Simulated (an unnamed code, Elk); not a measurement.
# CaSe: Fourier components of the all-electron density

```
Ca Se
1.0
     0.00000    2.95600    2.95600
     2.95600    0.00000    2.95600
     2.95600    2.95600    0.00000
Ca Se
1 1
Direct
  0.00000 0.00000 0.00000
  0.50000 0.50000 0.50000
```

Atoms are numbered in the order listed.

The cell is COD entry 1010880, as deposited and not checked against the literature; nothing was relaxed. It is an old determination, and later ones may differ.

Theory: DFT, PBE, all-electron APW+lo, Dirac cores, scalar-relativistic bands in Elk 11.2.3 with local patches.

Settings: a Γ-centred 8×8×8 k mesh, Fermi–Dirac smearing of 0.0272 eV, R·Kmax = 8 on the mean sphere radius, lmax = 10, no spin polarisation; local orbitals for empty d or f shells were added to the species files; the unnamed code's LAPW agrees with Elk's plain run of this crystal within 0.15 eV in the gap (where the two part, Elk's levels and gaps are left out).

|F| is in electrons for the cell listed above (2 atoms), for atoms at rest (no thermal factor, no anomalous dispersion); h k l refer to that cell's reciprocal vectors, one member of each set of equal d and |F|.

(1) List the first reflections with d and |F|.

(2) What is F(000)?

## Answers

(1) 
| h k l | count | d (Å) | sin θ/λ (1/Å) | F modulus (e) |
| --- | --- | --- | --- | --- |
| 0 1 0 | 8 | 3.4133 | 0.146 | 13.62 |
| 0 1 1 | 6 | 2.9560 | 0.169 | 43.72 |
| 2 1 1 | 12 | 2.0902 | 0.239 | 38.60 |
| 0 1 2 | 24 | 1.7825 | 0.280 | 11.60 |
| 2 0 0 | 8 | 1.7066 | 0.293 | 35.27 |
| 0 2 2 | 6 | 1.4780 | 0.338 | 32.93 |
| 1 -2 0 | 24 | 1.3563 | 0.369 | 10.92 |
| 1 2 3 | 24 | 1.3220 | 0.378 | 30.92 |
| 2 3 3 | 24 | 1.2068 | 0.414 | 29.28 |
| 3 1 3 | 24 | 1.1378 | 0.439 | 10.17 |
| 0 3 0 | 8 | 1.1378 | 0.439 | 10.19 |
| 2 2 4 | 12 | 1.0451 | 0.478 | 26.70 |

(2) The number of electrons in the cell, 54.

Wall-clock times with 2 atoms in the input: unnamed code, 12 s on one thread of Arm Neoverse V1. The hosts were shared, so the times are rough. The unnamed code was a development build.
